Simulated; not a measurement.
The calculation used an electronic-structure code, DFT PBE, scalar-relativistic, plane waves, PAW. All cells share a 420 eV cutoff and Γ-centred k meshes spaced about 0.3 Å⁻¹ or finer (0.25 for metals, 2π included). No spin polarisation.

A search over trial structures of SnSe₂ gave this relaxed cell.

```
Sn Se
1.0
     3.87178    0.00000    0.00000
    -1.93589    3.35306    0.00000
     0.00000    0.00000    6.98585
Sn Se
1 2
Direct
  0.00000 0.00000 0.00000
  0.33333 0.66667 0.22823
  0.66667 0.33333 0.77177
```

Question: Is this structure dynamically stable?

Answer: As far as tested, yes. The phonons on a 2×2×1 q mesh of the computed 3-atom cell show no imaginary mode. After random moves of the atoms it relaxes back. The optical modes at Γ run from 106 to 242 cm⁻¹ without the long-range field that lifts LO modes in polar insulators. The cell is of the cadmium iodide type. Sn has 6 Se at 2.75 Å; Se has 3 Sn at 2.75 Å. It has the structure into which a cell as deposited in COD relaxes.

Weakly bound directions are ill-defined at this level, which has no dispersion term.

Wall times, where recorded: PBE cell relaxation (2 runs, 3 atoms), 25 to 29 s each on one thread; PBE phonon run, 89 s on 3 threads. They ran on AMD EPYC 9R45 (Zen 5). The times give a sense of scale, and aren't a controlled comparison. The hosts were shared with other jobs. The program was a development build.
